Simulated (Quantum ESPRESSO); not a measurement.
The system is TiNi.

```
Ni Ti
1.0
     2.98807    0.00000    0.00000
     0.00000    2.98807    0.00000
     0.00000    0.00000    2.98807
Ni Ti
1 1
Direct
  0.00000 0.00000 0.00000
  0.50000 0.50000 0.50000
```

The cell comes from a database or a generator and needn't be the stable form of this composition.

| Property | Result |
| --- | --- |
| Program | Quantum ESPRESSO 7.5 |
| Task | phonons |
| Functional | PBEsol |
| Potentials or basis | PseudoDojo 0.4.1 SR PBEsol standard |
| Cutoff | 1333 eV |
| Density cutoff | 5333 eV |
| k mesh | 6 × 6 × 6 |
| Occupations | cold, width 0.2 eV |
| Spin | collinear spin, ferromagnetic start |
| Starting moments | [1.0, 1.0] μB |
| Target pressure | 10 GPa |
| Mixing beta | 0.3 |
| Most SCF iterations | 120 |
| SCF threshold | 4e-10 Ry |

The cell and the atoms were relaxed first at 10 GPa, to 12.45 Å³/atom (a = 2.920 Å, b = 2.920 Å, c = 2.920 Å, α = 90.00°, β = 90.00°, γ = 90.00°), and the response was taken there.

What is the highest optical frequency at the zone centre?

239 cm⁻¹, a mode of symmetry T1u (IR).

Optical modes at Γ, degenerate ones joined:
```
cm⁻¹  components  symmetry  active in
 239           3       T1u         IR
```

Caveat: the k mesh is coarse; the mesh is thin for the phonons of a metal; the cell is more than 3 GPa from zero pressure, which shifts response properties.

Timing: the PBEsol phonon run behind this took 4.3 min (wall time) on 4 MPI ranks of AMD EPYC 7R13 (Zen 3). The host was shared with other jobs, which can slow a run.
